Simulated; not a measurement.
The system is ScS.

```
Sc S
1.0
     0.00000    2.58300    2.58300
     2.58300    0.00000    2.58300
     2.58300    2.58300    0.00000
Sc S
1 1
Direct
  0.50000 0.50000 0.50000
  0.00000 0.00000 0.00000
```

Below is the output of the program for this cell. Logs are shortened: lines on timing, memory, paths and dates and some standing lists are left out, and cuts for length are marked.

```text
Warning: RAYON_NUM_THREADS=2 ignored (pool sized by the plan → 2); use --threads N
Engine: dft, aarch64-unknown-linux-gnu
Pseudopotentials: kind: paw
Pseudopotential: Sc, paw, valence charge 11, recommended cutoff 420 eV (normal), Sc.paw
Pseudopotential: S, paw, valence charge 6, recommended cutoff 420 eV (normal), S.paw
Functional definition: SPW92
  exchange = slater_x
  correlation = pw_c
Crystal: 2 atoms, lattice volume = 34.467 Å³
Basis set: ecut = 420 eV, 645 PW (Γ)
Bands: 13, of which v1, the nominal top of the filled ones, is band 9 counted from 1 (8 counted from 0)
Symmetry: 48 space group operations
Space group: Fm-3m (ITA 225), of the structure as read, at distance tolerance 3.3e-5 Å
k-points: 35 of 729
Non-local potential: Sc, projectors of the file, l = 0: 3, l = 1: 2, l = 2: 3, l = 3: 1
Non-local potential: S, projectors of the file, l = 0: 2, l = 1: 2, l = 2: 2
PAW form: soft (Blöchl's): semilocal exchange-correlation on the pseudo side does not see the compensation charge
PAW frozen core: Sc, regenerated for the run's functional, and the local potential with it (the file was generated under x = pbe(κ = 0.804, μ = 0.2195149727645171), c = pbe(β = 0.06672455060314922))
PAW frozen core: S, regenerated for the run's functional, and the local potential with it (the file was generated under x = pbe(κ = 0.804, μ = 0.2195149727645171), c = pbe(β = 0.06672455060314922))
PAW one-centre angular grid: Sc, 590 points (default); XC on 64 Gauss nodes
PAW one-centre angular grid: S, 110 points (default); XC on 64 Gauss nodes
Initial density: superposition of atomic densities (neutral atoms: chi_scale 0, normalization atom), corrected by the library's trained network
Initial wavefunctions: pseudopotential atomic-orbital guess
Functional: x = slater, c = lda
SCF iter   1: F=—  HF=-2962.709851 eV  |F-HF|=—  |Δ(HF+E_count)|=         —  Δρ=5.31e-3  dr2=7.79e-3  ethr=1.77e-3  ⟨swp⟩=5.5  Hψ=5406  notcnv=0
automatic band count: the SCF goes on with 17 bands, as 13 were too few: the levels above may hold too much charge
preconditioner: auto → none  [metal: Δε(μ)=0.071 eV  Ē_g=11.250 eV  σ=0.050 eV  W_gap=0.33  n_scr=8 (ndim 8)  ℏωp=19.0 eV  f_vac=0.000  D(μ)=1.03/eV (n_scr^D=8)  sad-step TF]
SCF iter   2: F=—  HF=-2962.708120 eV  |F-HF|=—  |Δ(HF+E_count)|=   1.73e-3  Δρ=3.79e-3  dr2=5.71e-3  ethr=4.58e-5  ⟨swp⟩=1.5  Hψ=907  notcnv=0  defer=5
SCF iter   3: F=—  HF=-2962.706756 eV  |F-HF|=—  |Δ(HF+E_count)|=   1.36e-3  Δρ=1.08e-3  dr2=4.18e-4  ethr=3.36e-5  ⟨swp⟩=2.0  Hψ=786  notcnv=0  defer=5
[... 51 lines left out ...]
SCF iter   8: F=-2962.725497 eV  HF=-2962.725497 eV  |F-HF|=9.09e-13  |Δ(HF+E_count)|=  9.09e-13  Δρ=5.36e-11  dr2=3.95e-19  ethr=1.00e-12  ⟨swp⟩=1.1  Hψ=1332  notcnv=0
SCF 4 converged in 8 iterations: F = -2962.725497 eV  dr2 = 3.95e-19
relax step   4: F+E_penalty+E_count = -2962.72549716 eV  Δ(F+E_penalty+E_count) = +9.140e-5 eV  max|allowed force component| = 1.423e-28 eV/Å  Δτ_max = 0.0000 Å  P = -0.038 GPa  Ω = 33.130 Å³  stress off target by 3.76e-2 GPa  SCF on the basis re-selected at this cell (its energy is not comparable with the rows above)  (8 SCF iters)
basis re-selected at this cell: Δ(F+E_penalty+E_count) = +9.140e-5 eV, ΔP = -0.002 GPa vs the last step (what re-selecting the basis moved, of the pressure what is left beyond the Pulay correction that the steps carried, after the strain that the cell walked since its last selection, with what the two solves' SCF thresholds leave and, on support functions, any second-order correction that the steps lacked; it is no measure of the basis error at this ecutwfc). This SCF's stress stands 3.76e-2 GPa from its target on what of the cell is left free (relax.cell.stress_tol is 5.00e-2 GPa) and its largest allowed force component is 1.42e-28 eV/Å (relax.f_tol is 1.00e-2 eV/Å): within both
SCF converged after 8 iterations
Free energy (F): -2962.725497 eV
Harris-Foulkes:  -2962.725497 eV  (|F-HF|=9.09e-13)
Internal energy: -2962.717739 eV  (E = F + TS)
E sigma→0 (E₀):  -2962.721618 eV
Entropy (-TS):   -0.007758 eV (-3.879 meV/atom)
Fermi energy:    12.690526 eV
--- Per-component energies (eV) ---
  E_band       = -116.447704
  E_kinetic    = 375.481136
  E_local      = -841.138474  (includes V_loc(G=0)·N_el)
  E_nonlocal   = 115.371926
  E_hartree    = 289.123351
  E_xc         = -203.175983
  E_vxc        = -221.259017  (∫ρ·V_xc dr)
  E_paw        = -1479.168100  (= ΣΔE_a)
  E_vpaw       = -123.149992  (= ΣTr[D̂ρ^β])
  E_aug_tail   = 0.000014  (compensation charges beyond the density's cutoff)
  E_ewald      = -1219.669731
  E_core_change = 0.458120  (= ΣΔE_core)
  E_smearing   = -0.007758  (= −TS)
  E_closure    = -0.000000  (closes the sum)
  Σ components = -2962.725497   (vs F -2962.725497, Δ=0.00e0)
--- Forces (eV/Å), atoms counted from 1 ---
  atom   1  Sc     0.00000000    -0.00000000     0.00000000
  atom   2  S     -0.00000000     0.00000000     0.00000000
  max |Σ_I F_I| component: 2.71e-28 eV/Å
--- Stress (GPa, compression-positive) ---
       -0.037586      -0.000000      -0.000000
       -0.000000      -0.037586      -0.000000
       -0.000000       0.000000      -0.037586
  P = ⅓ Tr σ = -0.0376 GPa (-0.376 kbar)
--- Relaxed structure (3 steps of the walk, 3 accepted, 1 SCFs on fresh bases) ---
  F+E_penalty+E_count = -2962.72549716 eV   max|allowed force component| = 1.423e-28 eV/Å   (the final SCF, on the basis selected at the relaxed cell)
  cell:  # Å, volume = 33.1298 Å³
    - [-2.547686016447792e-35, 2.549156124604466, 2.549156124604466]
    - [2.549156124604466, 6.878752244409047e-34, 2.549156124604466]
    - [2.549156124604466, 2.549156124604466, -3.057223219737354e-34]
  atoms:
    - { symbol: Sc, position: [0.49999999999999994, 0.49999999999999994, 0.49999999999999994] }
    - { symbol: S, position: [-1.7087067192735603e-35, 1.2426957958351265e-35, 1.864043693753303e-35] }
```

Q: Write the input and the command behind it.

A: Relaxation of cell and atoms with LDA, no spin polarisation. The files as run (others can give the same):

input.yaml
```yaml
crystal:
  lattice:
    - [0.0, 2.583, 2.583]
    - [2.583, 0.0, 2.583]
    - [2.583, 2.583, 0.0]
  atoms:
    - { symbol: Sc, position: [0.5, 0.5, 0.5] }
    - { symbol: S, position: [0.0, 0.0, 0.0] }
hamiltonian:
  xc: lda
  pseudopotentials: { kind: paw }
kpoints:
  mp_grid: { grid: [9, 9, 9] }
scf:
  occupations: { method: fermi_dirac, width: 0.05 }
output:
  forces: true
  stress: true
relax:
  f_tol: 0.01
  max_steps: 40
  cell: { stress_tol: 0.05 }
```

Potentials or basis: built-in PAW.
Run with:
```bash
$ dft run input.yaml --threads 2 --pin off --max-ram 5632MiB --backend cpu --events-out ev --progress --plain --runs-dir out
```

Caveat: the plane-wave basis is chosen anew once the cell has moved, so the energies of steps on either side of that aren't comparable; the PAW data sets come from PBE, with cores solved anew for the run's functional, which leaves a small shift of forces and pressure.

Timing: the LDA cell relaxation behind this (2 atoms in its input) took 2 s of wall time on 2 threads of Arm Neoverse V2, with a peak memory of 0.3 GiB. The host was shared, so the time is rough. The program was a development build.
